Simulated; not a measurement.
## Is this CoF2 result the lowest state?

CoF2 is taken as an experimental structure (space group P4_2/mnm), 6 atoms in the cell. Source: COD entry 2100987; it may be a high-temperature, high-pressure or metastable form.

The calculation used DFT, LDA+U, PAW, plane waves, scalar-relativistic.

```yaml
crystal:
  lattice:
    - [4.695, 0.0, 0.0]
    - [0.0, 4.695, 0.0]
    - [0.0, 0.0, 3.1817]
  atoms:
    - { symbol: Co, position: [0.0, 0.0, 0.0], spin: 3.0 }
    - { symbol: Co, position: [0.5, 0.5, 0.5], spin: -3.0 }
    - { symbol: F, position: [0.30341, 0.30341, 0.0] }
    - { symbol: F, position: [0.19659, 0.80341, 0.5] }
    - { symbol: F, position: [0.69659, 0.69659, 0.0] }
    - { symbol: F, position: [0.80341, 0.19659, 0.5] }
magnetization:
  spin_polarized: true
hamiltonian:
  xc: lda
  pseudopotentials: { kind: paw }
  hubbard: { sites: [{ species: Co, l: d, u_eff: 2.6 }] }
basis:
  ecutwfc: 420
kpoints:
  mp_grid: { grid: [5, 5, 7] }
scf:
  occupations: { method: fermi_dirac, width: 0.05 }
  lower_state_search: "off"
output:
  forces: true
  stress: true
```

It took 13 s on 2 threads of x86-64 server CPU, with other jobs on the host, peak memory 0.55 GiB.

The end of the output:

```
SCF converged after 15 iterations
Magnetization: 0.0000 μB (31.0000 up, 31.0000 down)
Absolute magnetization: 5.6939 μB (∫|ρ↑−ρ↓|, with the PAW one-centre terms)
Spin contamination: 2.9601 ħ² per cell (⟨S²⟩ above its minimum at these occupations)
Per-site moments (μB) at R_I (Å): [(2.5503, 0.8310), (-2.5503, 0.8310), (-0.0248, 0.8310), (0.0248, 0.8310), (-0.0248, 0.8310), (0.0248, 0.8310)]
Free energy (F): -13297.544104 eV
Harris-Foulkes:  -13297.544104 eV  (|F-HF|=2.58e-9)
Internal energy: -13297.544104 eV  (E = F + TS)
E sigma→0 (E₀):  -13297.544104 eV
Fermi energy:    7.011793 eV
--- Forces (eV/Å), atoms counted from 1 ---
  atom   1  Co    -0.00000000    -0.00000000     0.00000000
  atom   2  Co     0.00000000     0.00000000     0.00000000
  atom   3  F      0.02564652     0.02564652     0.00000000
  atom   4  F     -0.02564152     0.02564152     0.00000000
  atom   5  F     -0.02564652    -0.02564652     0.00000000
  atom   6  F      0.02564152    -0.02564152     0.00000000
--- Stress (GPa, compression-positive) ---
       -7.129799       0.000023       0.000000
        0.000023      -7.129799       0.000000
        0.000000       0.000000      -8.268982
  P = ⅓ Tr σ = -7.5095 GPa (-75.095 kbar)
```

A static U favours moments and orbital order; the result depends on U and need not be the measured state.

Site moments are taken inside atomic spheres and don't add up to the total.

Eigenvalues of the Hubbard occupation matrices: Co1 up 0.99 1.00 1.00 1.00 1.00, down 0.04 0.11 0.13 0.99 1.00; Co2 up 0.04 0.11 0.13 0.99 1.00, down 0.99 1.00 1.00 1.00 1.00.

**Question.** Has the SCF ended in the lowest solution? If not, by how much is it too high?

**Answer.** None of the other runs went lower. It is the lowest of 8 states reached by 16 converged runs, and the next lies 7.9 meV/atom higher (ferromagnetic, site moments Co1 2.58, Co2 2.58 μB, total 6.00 μB per cell, a gap of 2.01 eV on the k-mesh). That doesn't prove a ground state. States within about 5 meV/atom are too close for this mesh, smearing and search to settle their order. Only collinear orders within this cell were tried; the true ground state may need a larger cell.
